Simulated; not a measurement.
Runs of the program on CaFe2As2. The structure is orthorhombic, space group Fmmm (No. 69). Conventional cell: a = 5.488 Å, b = 5.495 Å, c = 11.802 Å, α = 90.00°, β = 90.00°, γ = 90.00°. As (site symmetry mm2) is surrounded by 4 Fe at 2.45 Å. Fe (site symmetry 222) is surrounded by 4 As at 2.45 Å and 4 Fe at 2.74 to 2.75 Å. Around Ca (site symmetry mmm) lie 8 As at 3.11 Å and 8 Fe at 3.53 Å. The cell is a database's computed one.

```csv
spin,fixed moment (μB),pressure (GPa),moment (μB),largest force (eV/Å)
"collinear, ferromagnetic start",9.0,(b),9.00,0.43
"collinear, program default start",0.0,-12.5,0.00,2.70
"collinear, ferromagnetic start",12.0,21.2,12.00,(a)
"collinear, ferromagnetic start",3.0,-9.6,3.00,1.55
"collinear, ferromagnetic start",6.0,-2.9,6.00,0.14
```

Alike in all rows: task single point; level PBEsol; potentials or basis built-in PAW; cell as given; k mesh 6 × 6 × 6; cutoff (eV) 420; smearing fermi-dirac 0.05 eV.

Problem. Fill in the values left out.

Solution. (a) 1.87; (b) 7.1.

Caveats: the total moment is fixed, so each spin has its own Fermi level; the PAW data sets come from PBE, with cores solved anew for the run's functional, which leaves a small shift of forces and pressure; the thresholds are loose for stress; forces of over 1 eV/Å show positions far from the minimum, so gaps and moduli don't describe the material at rest (some runs).

Time and hardware: 5 timed runs behind this (PBEsol single point; inputs of 5 atoms) needed 8.3 to 22 s of wall time each (median 15 s), on 2 threads of Intel Xeon Platinum 8375C (Ice Lake). Launch command: `dft run input.yaml --threads 2 --pin off --max-ram 5632MiB --backend cpu --events-out ev --progress --plain --runs-dir out`. The hosts were shared, and the program was a development build.
